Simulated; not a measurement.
A plane-wave DFT run (scalar-relativistic PAW potentials unless the input names others): input and command.

```yaml
crystal:
  lattice:
    - [2.974044118, -5.169037971, 0.0]
    - [2.974044118, 5.169037971, 0.0]
    - [0.0, 0.0, 4.9399862668]
  atoms:
    - { symbol: Cs, position: [0.6836211867, 0.3163788133, 0.75] }
    - { symbol: Cs, position: [0.3163788133, 0.6836211867, 0.25] }
    - { symbol: Cu, position: [0.0, 0.0, 0.5] }
    - { symbol: Cu, position: [0.0, 0.0, 0.0] }
    - { symbol: O, position: [0.1283941418, 0.8716058582, 0.75] }
    - { symbol: O, position: [0.8716058582, 0.1283941418, 0.25] }
basis:
  ecutwfc: 500
kpoints:
  mp_grid: { grid: [6, 6, 6] }
hamiltonian:
  xc: r2scan
scf:
  occupations: { method: fermi_dirac, width: 0.01 }
output:
  forces: true
  eigenvalues: true
  stress: true
```

```bash
dft run input.yaml --threads 1 --pin off --max-ram 2560MiB --backend cpu --events-out ev --progress --plain --runs-dir out
```

Abridged log:
```
Basis set: ecut = 500 eV, 3815 PW (Γ), exchange–correlation on 180×180×160 points (64 copies of the dense FFT grid, shifted against one another)
Bands: 41, of which v1, the nominal top of the filled ones, is band 34 counted from 1 (33 counted from 0)
Symmetry: 8 space group operations
k-points: 52 of 216
SCF iter   1: F=—  HF=-25772.693842 eV  |F-HF|=—  |Δ(HF+E_count)|=         —  Δρ=1.89e-2  dr2=3.65e-1  dr2_τ=1.02e-1  ethr=1.77e-3  ⟨swp⟩=7.6  Hψ=9408  notcnv=0
SCF iter   2: F=—  HF=-25772.778836 eV  |F-HF|=—  |Δ(HF+E_count)|=   8.50e-2  Δρ=1.57e-2  dr2=2.18e-1  dr2_τ=2.75e-3  ethr=5.37e-4  ⟨swp⟩=2.9  Hψ=4384  notcnv=0  defer=142
SCF iter   3: F=—  HF=-25772.720201 eV  |F-HF|=—  |Δ(HF+E_count)|=   5.86e-2  Δρ=4.27e-3  dr2=2.18e-2  dr2_τ=6.31e-4  ethr=3.20e-4  ⟨swp⟩=2.0  Hψ=3046  notcnv=0  defer=90
automatic band count: iteration 3 solves 40 bands in place of 41: the levels show a gap, and the empty bands left out lie too high to hold charge; the band table lists the bands solved (type scf.n_extra_bands for more)
SCF iter   4: F=—  HF=-25772.716179 eV  |F-HF|=—  |Δ(HF+E_count)|=   4.02e-3  Δρ=7.29e-4  dr2=8.30e-4  dr2_τ=9.07e-5  ethr=3.21e-5  ⟨swp⟩=2.3  Hψ=2732  notcnv=0  defer=97
SCF iter   5: F=—  HF=-25772.716204 eV  |F-HF|=—  |Δ(HF+E_count)|=   2.55e-5  Δρ=4.79e-4  dr2=2.06e-4  dr2_τ=1.37e-5  ethr=1.22e-6  ⟨swp⟩=2.0  Hψ=3358  notcnv=0  defer=45
automatic band count: iteration 5 solves 39 bands in place of 40: the levels show a gap, and the empty bands left out lie too high to hold charge; the band table lists the bands solved (type scf.n_extra_bands for more)
SCF iter   6: F=—  HF=-25772.716253 eV  |F-HF|=—  |Δ(HF+E_count)|=   4.90e-5  Δρ=8.15e-5  dr2=1.90e-5  dr2_τ=8.96e-7  ethr=3.03e-7  ⟨swp⟩=2.0  Hψ=3267  notcnv=0  defer=45
SCF iter   7: F=—  HF=-25772.716167 eV  |F-HF|=—  |Δ(HF+E_count)|=   8.61e-5  Δρ=3.18e-5  dr2=1.76e-6  dr2_τ=6.38e-8  ethr=2.79e-8  ⟨swp⟩=2.0  Hψ=3262  notcnv=0  defer=45
SCF iter   8: F=—  HF=-25772.716168 eV  |F-HF|=—  |Δ(HF+E_count)|=   4.03e-7  Δρ=9.12e-6  dr2=2.34e-7  dr2_τ=1.12e-8  ethr=2.58e-9  ⟨swp⟩=2.0  Hψ=3254  notcnv=0  defer=45
SCF iter   9: F=-25772.716168 eV  HF=-25772.716168 eV  |F-HF|=2.50e-9  |Δ(HF+E_count)|=   2.71e-8  Δρ=2.52e-6  dr2=1.18e-8  dr2_τ=1.71e-10  ethr=1.47e-10  ⟨swp⟩=9.2  Hψ=8075  notcnv=0
SCF 1 converged in 9 iterations: F = -25772.716168 eV  dr2 = 1.18e-8
SCF converged after 9 iterations
Free energy (F): -25772.716168 eV
Harris-Foulkes:  -25772.716168 eV  (|F-HF|=2.50e-9)
Internal energy: -25772.716168 eV  (E = F + TS)
E sigma→0 (E₀):  -25772.716168 eV
Fermi energy:    7.494632 eV
--- Forces (eV/Å), atoms counted from 1 ---
  atom   1  Cs     0.00000000    -0.00216141     0.00000000
  atom   2  Cs     0.00000000     0.00216141     0.00000000
  atom   3  Cu     0.00000000     0.00000000     0.00000000
  atom   4  Cu     0.00000000     0.00000000     0.00000000
  atom   5  O      0.00000000     0.00092318     0.00000000
  atom   6  O      0.00000000    -0.00092318     0.00000000
--- Stress (GPa, compression-positive) ---
        0.731982       0.000000       0.000000
        0.000000       0.690016       0.000000
        0.000000       0.000000       0.631929
  P = ⅓ Tr σ = 0.6846 GPa (6.846 kbar)
```

Apart from outputs, empty bands and the relaxation, which only the reference makes, the input differs from a reference run on usual settings in scf.occupations.method: "gaussian" → "fermi_dirac"; scf.occupations.width: 0.02 → 0.01. The reference, at the same geometry, ended its own course with pressure 0.68 GPa, largest force 0.002 eV/Å, gap on the mesh 1.30 eV. This run converged in 9 SCF iterations with an energy at zero smearing within 0.01 meV/atom of the reference's, pressure 0.68 GPa, largest force 0.002 eV/Å, gap on the mesh 1.30 eV.

The run took 24 s on 1 thread of Intel(R) Xeon(R) Platinum 8559C (Emerald Rapids) (shared host), peak memory 0.99 GiB.